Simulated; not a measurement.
# Phonon-limited resistivity of NbB2 — the program, plane waves and PAW

Space group P6/mmm (No. 191), 3 atoms in the cell of the first input below: a = 3.108 Å, b = 3.108 Å, c = 3.329 Å, α = 90.00°, β = 90.00°, γ = 120.00°.

The structure is a measured one, not always of the ambient phase, relaxed without spin–orbit coupling to zero pressure (pressure 0.0 GPa with this functional, without spin–orbit coupling). Functional: PBE.

Input:

```yaml
crystal:
  lattice:
    - [3.1077365024, 0.0, 0.0]
    - [-1.5538682512, 2.6913787593, 0.0]
    - [0.0, 0.0, 3.3293439797]
  atoms:
    - { symbol: Nb, position: [0.0, 0.0, 0.0] }
    - { symbol: B, position: [0.3333333333, 0.6666666667, 0.5] }
    - { symbol: B, position: [0.6666666667, 0.3333333333, 0.5] }
basis:
  ecutwfc: 420
  ecutrho_ratio: 4
kpoints:
  mp_grid: { grid: [12, 12, 10] }
hamiltonian:
  xc: pbe
scf:
  occupations: { method: methfessel_paxton, width: 0.2 }
output: {}
phonons:
  supercell: [2, 2, 2]
  qpath:
    path:
      - [[0.0, 0.0, 0.0], [0.5, 0.0, 0.0], [0.33333333, 0.33333333, 0.0], [0.0, 0.0, 0.0], [0.0, 0.0, 0.5], [0.5, 0.0, 0.5], [0.33333333, 0.33333333, 0.5], [0.0, 0.0, 0.5]]
      - [[0.5, 0.0, 0.5], [0.5, 0.0, 0.0]]
      - [[0.33333333, 0.33333333, 0.5], [0.33333333, 0.33333333, 0.0]]
    npoints: 6
  electrical_resistivity: { mesh: [24, 24, 20], temperatures: [50, 100, 200, 300, 500] }
  superconductivity: { mesh: [24, 24, 20], eliashberg_equations: false }
```

```bash
dft run input.yaml --threads 8 --pin off --max-ram 15360MiB --backend cpu --events-out ev --progress --plain --runs-dir out
```

Time: 5 min on 8 threads of AMD EPYC 7571 (shared host), peak memory 2.6 GiB.

λ_tr,xx from the finest mesh down: 0.731, 0.686, 0.794. The next coarser mesh moves the resistivity at 300 K by 14 % along the axis that moves most.

The run gives λ_tr,xx = 0.731 and a Drude plasma energy ħω_p,xx = 7.99 eV.

Problem. Estimate the resistivity along x at 300 K from the high-temperature formula.

Solution. ħ/τ = 2π λ_tr k_B T = 0.1187 eV and ρ = 1/(ε0 ω_p² τ) = 13.82 μΩ cm. The Boltzmann solution gives 11.11 μΩ cm, so the estimate is 24 % high; λ_tr itself still moves by 6 % between the two finest meshes.

```csv
T (K),ρ_xx (μΩ cm),ρ_zz (μΩ cm),"formula, xx","R_H, field along x (10⁻¹¹ m³/C)","R_H, field along z (10⁻¹¹ m³/C)"
50,0.18,0.16,2.30,-13.1,-7.9
100,1.76,1.61,4.61,-12.3,-7.69
200,6.21,5.72,9.22,-11.5,-7.3
300,11.11,10.19,13.82,-11.2,-7.04
500,20.89,19.05,23.04,-11.1,-7.02
```

R_H depends on the direction of the field. At 300 K the next coarser mesh moves R_H by up to 9 %.

At 50 K the solution is 0.078 times the linear formula, and at 500 K 0.91 times. The formula is meant for temperatures above the phonon energies and for bands that vary little within k_B T.

Caveats: not converged in the fine mesh; small supercell, couplings not converged in it.

The resistivity climbs steeply at low temperature and almost linearly towards 500 K, where it nears the high-temperature formula from below. This is the expected freezing-out of phonons: the light boron atoms and stiff B–B bonds put part of the spectrum well above thermal energies, so those modes scatter little until the crystal is warm, while the formula counts them as fully excited.

Despite the layered structure, conduction is of similar size in and out of the plane. This fits a metal whose Fermi-level states are largely Nb d, hybridised with boron p and dispersive along both directions. The slightly lower ρ_zz is too small a difference to establish an easy axis.

The negative R_H for both field directions points to a predominantly electron-like response. With several Fermi-surface sheets, however, it reflects curvature and scattering weights, and can't be turned into a carrier density. Its weakening on warming probably reflects a redistribution of scattering over the Fermi surface. Real samples would add a residual resistivity from defects such as metal vacancies.
